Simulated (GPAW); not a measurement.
Crystal: TaRu.

```
Ta Ru
1.0
     1.65412   -2.34161    0.00000
     1.65412    2.34161    0.00000
     0.00000    0.00000    4.16242
Ta Ru
1 1
Direct
  0.50000 0.50000 0.50000
  0.00000 0.00000 0.00000
```

The cell comes from a database or a generator and needn't be the stable form of this composition.

Base run:

* Program: GPAW 26.7.0
* Functional: revPBE
* Potentials or basis: the program's PAW data sets (release 1.2.1) made for this functional
* Cutoff: 600 eV
* Basis: pw
* k mesh: 10 × 10 × 7
* Occupations: fermi-dirac, width 0.05 eV
* Spin: no spin polarisation

Its results: band gap on the k mesh none (metal or under the smearing width); pressure 2.4 GPa.

**Question.** The run is repeated on the same cell with these changes: functional from revPBE to LDA. What comes out?

**Answer.** Band gap on the k mesh none (metal or under the smearing width); pressure -14.3 GPa.

LDA binds more tightly than revPBE, so the same cell stands under less pressure.

Wall-clock times with 2 atoms in the input: LDA single point, 39 s; revPBE single point, 41 s. They ran on one thread of Intel Xeon 6975P-C (Granite Rapids). The times give a sense of scale, and aren't a controlled comparison. The hosts were shared with other jobs.
